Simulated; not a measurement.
All numbers below come from DFT PBE, scalar-relativistic, plane waves, PAW. All cells share a 420 eV cutoff and Γ-centred k meshes spaced about 0.3 Å⁻¹ or finer (0.25 for metals, 2π included). No spin polarisation.

A search over trial structures of BaGa2H2 gave this relaxed cell.

Space group P-3m1 (No. 164). a = 4.553 Å, b = 4.553 Å, c = 4.943 Å, α = 90.00°, β = 90.00°, γ = 120.00°
| atom | site | symmetry | x | y | z |
| --- | --- | --- | --- | --- | --- |
| Ba | 1b | -3m. | 0.0000 | 0.0000 | 0.5000 |
| Ga | 2d | 3m. | 0.6667 | 0.3333 | 0.0299 |
| H | 2d | 3m. | 0.6667 | 0.3333 | 0.3740 |

Task: Is this structure dynamically stable?

Result: As far as tested, yes. The phonons on a 2×2×2 q mesh of the computed 5-atom cell show no imaginary mode. (Phonon run: 12×12×6 k mesh, Gaussian smearing of 0.10 eV.) After random moves of the atoms it relaxes back. The optical modes at Γ run from 93 to 1377 cm⁻¹, and the highest mode on the mesh lies at 1409 cm⁻¹. Ba has 6 H at 2.70 Å and 12 Ga at 3.51–3.71 Å; Ga is surrounded by 1 H at 1.70 Å, 3 Ga at 2.64 Å, 4 H at 3.24–3.30 Å and 6 Ba at 3.51–3.71 Å; H has 1 Ga at 1.70 Å and 3 Ba at 2.70 Å. It has the structure into which a cell as deposited in COD relaxes. The phonon run warned that its eigensolver hadn't fully converged.

Phonons of metals hang on the k mesh and the smearing.

Wall-clock times, where recorded: PBE cell relaxation (3 runs, 5 atoms), 62 to 63 s each on one thread; PBE phonon run, 7.7 min on 3 threads. They ran on Arm Neoverse V2. The times give a sense of scale, and aren't a controlled comparison. The hosts were shared with other jobs. The program was a development build.
